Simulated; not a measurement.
## CdS (Greenockite): equation of state with RPBE+D3(BJ)

The system is CdS (Greenockite).

```xyz
4
Lattice="4.1500 0.0000 0.0000 -2.0750 3.5940 0.0000 0.0000 0.0000 6.7370" Properties=species:S:1:pos:R:3 pbc="T T T"
Cd    2.0750    1.1980    3.3685
Cd    0.0000    2.3960    0.0000
S     2.0750    1.1980    5.8949
S     0.0000    2.3960    2.5264
```

- Program: an electronic-structure code
- Task: equation of state
- Functional: RPBE
- Dispersion: D3(BJ)
- Potentials or basis: built-in PAW
- Cutoff: 420 eV
- Density cutoff: 1680 eV
- k mesh: 7 × 7 × 4
- Occupations: fermi-dirac, width 0.05 eV
- Spin: no spin polarisation

```json
{"Equilibrium volume": "23.31 Å³/atom (rough: see the caveat)", "Bulk modulus at fixed shape and positions": "69 GPa (rough)"}
```

Energy against volume, from the lowest point:
```tsv
volume (Å³/atom)	energy (meV/atom)
23.614	0.00
24.116	4.80
24.618	13.48
25.121	25.60
25.623	40.80
26.126	58.73
26.628	79.10
```

All runs of the series together: 27 s on 2 threads of Arm Neoverse V1, on a shared host.

Caveat: the potentials were made for another functional, which shifts forces and pressure; the minimum lies near or beyond the end of the volumes run; the cell was scaled at fixed shape and fractional positions, which overstates the stiffness of a crystal with free parameters, most of all of layers and chains.
